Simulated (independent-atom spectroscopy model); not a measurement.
Simulated characterisation of Mn₂Au

Density 10.783 g/cm³ (from a cell in the Crystallography Open Database); formula mass 307 g/mol; mass fractions Mn 35.8 %, Au 64.2 %.

**Photon attenuation.** Mixture-rule values, computed from tabulated elemental coefficients (Elam et al. 2002): photoabsorption, coherent and incoherent scattering.

```
hν (keV)  μ/ρ (cm²/g)  half-value layer (mm)  photo (%)  coherent (%)  incoherent (%)
       5        471.1                0.00136       98.7           1.3             0.0
   8.048        227.4                0.00283       98.1           1.9             0.0
      15        123.1                0.00522       98.1           1.9             0.1
   17.48        83.00                0.00774       97.6           2.3             0.1
      50        5.274                  0.122       89.5           8.4             2.1
   59.54        3.353                  0.192       86.7          10.0             3.3
   122.1        2.085                  0.308       90.0           4.8             5.2
     189       0.7297                  0.881       80.2           6.3            13.6
     355       0.2079                   3.09       53.7           6.9            39.4
     448       0.1470                   4.37       42.6           6.3            51.2
```

**Photoelectron survey.** Simulated survey. Each area is atoms × Dirac-Hartree-Slater cross section × dipole angular factor (unpolarised light) × TPP-2M mean free path, with flat transmission and tabulated elemental binding energies, so there are no chemical shifts. The TPP-2M gap parameter is set to 0, which shortens the paths if the solid is an insulator. At this photon energy non-dipole terms are ignored and TPP-2M is extrapolated. Listed are full shells bound by more than 14 eV, with kinetic energy above 150 eV and area above 1 % of the strongest (a doublet is listed only if both partners pass the cuts on binding and kinetic energy, and then whole if its stronger partner passes 1 %); Auger lines and the 2s levels of N, O and F are left out, and shallow levels are bands in real solids.

Conditions: photon energy 9251.7 eV, 90° between source and analyser.

Peaks as binding energy (eV) (assignment, relative intensity): 47.2 (Mn 3p, 1.1), 57.2 (Au 5p3/2, 3.6), 74.2 (Au 5p1/2, 2.2), 82.3 (Mn 3s, 2.8), 83.9 (Au 4f7/2, 1.1), 87.6 (Au 4f5/2, 0.88), 107.2 (Au 5s, 2.4), 335.1 (Au 4d5/2, 11.9), 353.2 (Au 4d3/2, 9.4), 546.3 (Au 4p3/2, 20.6), 638.7 (Mn 2p3/2, 5.2), 642.7 (Au 4p1/2, 11.9), 649.9 (Mn 2p1/2, 2.8), 762.1 (Au 4s, 10.9), 769.1 (Mn 2s, 18.3), 2206.0 (Au 3d5/2, 48.5), 2291.0 (Au 3d3/2, 37.5), 2743.0 (Au 3p3/2, 69.6), 3148.0 (Au 3p1/2, 37.1), 3425.0 (Au 3s, 29.2), 6539.0 (Mn 1s, 100.0).

**X-ray optical constants.** Computed refractive index n = 1 − δ + iβ (Henke tables, independent atoms, no near-edge structure). The attenuation length counts photoabsorption alone, and no critical angle is given where β exceeds 0.3 δ.

```csv
hν (eV),δ,β,attenuation length (μm),critical angle (°)
91.84,7.179e-02,3.532e-02,0.0304,–
183.3,1.634e-02,7.886e-03,0.0683,–
676.8,1.928e-03,1.944e-03,0.0750,–
929.7,1.563e-03,8.399e-04,0.126,–
3600,1.327e-04,3.193e-05,0.858,0.933
6930.3,3.680e-05,5.148e-06,2.77,0.492
8047.8,2.789e-05,3.013e-06,4.07,0.428
9251.7,2.114e-05,1.817e-06,5.87,0.373
17200,6.293e-06,5.209e-07,11.0,0.203
20800,4.342e-06,2.611e-07,18.2,0.169
```

The total electron density is 2.73 per Å³.

**Electron mean free paths.** Calculated: TPP-2M for λ, Dirac partial waves of free atoms for elastic scattering, and the effective attenuation length L = λ(1 − 0.738 ω), ω being the single-scattering albedo. The TPP-2M gap parameter is set to 0, which shortens the paths if the solid is an insulator. Both formulas are extrapolated above 2 keV.

TPP-2M valence count per formula unit: 25; free-electron plasmon energy 27.0 eV.

```
energy (eV)  inelastic λ (nm)  elastic (nm)  transport (nm)  albedo  attenuation length (nm)
        300             0.677         0.393            1.38   0.329                    0.513
        500             0.932         0.532            1.99   0.319                    0.713
       1000              1.52         0.770            3.75   0.289                     1.20
       1200              1.74         0.847            4.58   0.275                     1.39
       2000              2.58          1.11            8.26   0.238                     2.13
       4590              5.02          1.80            24.8   0.169                     4.40
       5000              5.39          1.90            27.8   0.162                     4.74
       7090              7.19          2.37            46.1   0.135                     6.48
```
